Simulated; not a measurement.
## I on a Cl site in LiCl

Method: DFT PBE, scalar-relativistic, plane waves, PAW. (420 eV cutoff, 2×2×2 k-mesh, shifted by half a step, Gaussian smearing of 0.01 eV, collinear spin in charge +1, -1 alone)

Host crystal, relaxed:

```
CELL_PARAMETERS angstrom
0.00000 2.57447 2.57447
2.57447 0.00000 2.57447
2.57447 2.57447 0.00000
ATOMIC_POSITIONS crystal
Li 0.00000 0.00000 0.00000
Cl 0.50000 0.50000 0.50000
```

Supercell of 32 atoms, rows in host cell vectors: 3 -1 -1; -1 3 -1; -1 -1 3. Atoms relax at the host's cell, keeping the symmetry that the supercell leaves at the site. The cell is small, so energies carry finite-size errors of tenths of an eV. The host's Kohn–Sham gap is 6.26 eV. Atoms are taken from and returned to the elements' standard states. Charged cells are corrected for image charges with the computed static dielectric tensor (mean 15.4) and aligned with the host's potential at far atoms (alignment terms reach 0.47 eV; the program doubts the alignment in some charges, where it is up to 0.41 eV). No band-filling term is added, and the Fermi level counts from the host's valence band top.

Spin-orbit coupling is left out, which matters for the bands and energies of heavy elements.

Defect: I on a Cl site at (0.500, 0.500, 0.500) of the host cell.

Task: What is the formation energy of the neutral defect?

Result: 1.86 eV.

Task: Does the neutral defect carry a moment, and how do its surroundings relax?

Result: The neutral run had no spin polarisation, so a moment wasn't tested. The nearest neighbours before are 6 Li at 2.57 Å; after relaxation the atoms near the site are 6 Li at 2.75 Å; the largest move is 0.17 Å.

Task: Charges +1, 0, -1 were computed. Which is stable where in the gap?

Result: Among the charges computed the stable one is +1 at the valence band top, changing to 0 at 0.33 eV. In charge -1 the extra carrier would gain by moving to a band edge of the host, so it isn't bound in the gap. In charge +1, -1 the cell has partly filled bands: a level of the defect may be part filled, the carrier may sit in the host's bands, or levels may cross between the k points, so transitions that involve it are doubtful. Levels between neighbouring charges: (+1/0) 0.33 eV, (0/-1) 7.15 eV.

Timing: 7 of the runs behind this needed 3.3 to 36 s of wall time each (median 12 s), on 1 to 4 threads of Arm Neoverse N1 or Arm Neoverse V2 (where recorded). Among them: PBE single point, 5.5 s on 4 threads; PBE relaxation (3 runs), 12 to 36 s each on 4 threads. Launch command of the longest: `dft run input.yaml --threads 4 --pin off --max-ram 6144MiB --backend cpu --events-out ev --progress --plain --runs-dir out`. The times give a sense of scale, and aren't a controlled comparison. Some machines were shared with other jobs. The program was a development build.
